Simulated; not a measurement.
TiNi, 2 atoms in the cell. The structure is cubic, space group Pm-3m (No. 221). Conventional cell: a = 2.988 Å, b = 2.988 Å, c = 2.988 Å, α = 90.00°, β = 90.00°, γ = 90.00°. Ni (site symmetry m-3m) has 8 Ti at 2.59 Å as nearest neighbours. Ti (site symmetry m-3m) is surrounded by 8 Ni at 2.59 Å. The cell comes from a database or a generator and needn't be the stable form of this composition.

| Property | Result |
| --- | --- |
| Program | unnamed code |
| Task | relaxation of cell and atoms |
| Functional | PBE |
| Potentials or basis | all-electron LAPW, scalar-relativistic |
| Basis error allowed | 0.001 eV/atom |
| k mesh | 9 × 9 × 9 |
| Occupations | fermi-dirac, width 0.05 eV |
| Spin | collinear spin, ferromagnetic start |
| Starting moments | [1.0, 1.0] μB |

Potentials or basis: all-electron LAPW, scalar-relativistic.

Run with:

```sh
$ dft run input.yaml --threads 2 --pin off --max-ram 6144MiB --backend cpu --events-out ev --progress --plain --runs-dir out
```

Hardware: 2 threads of Arm Neoverse V1 (shared host).

**Question.** How long does it take, and how much memory?

**Answer.** It took 43 s on 2 threads of Arm Neoverse V1 (shared host), peak memory 0.44 GiB. Counts: scf iterations 32, plane waves 305, k points 35, bands 23, ion steps 4.
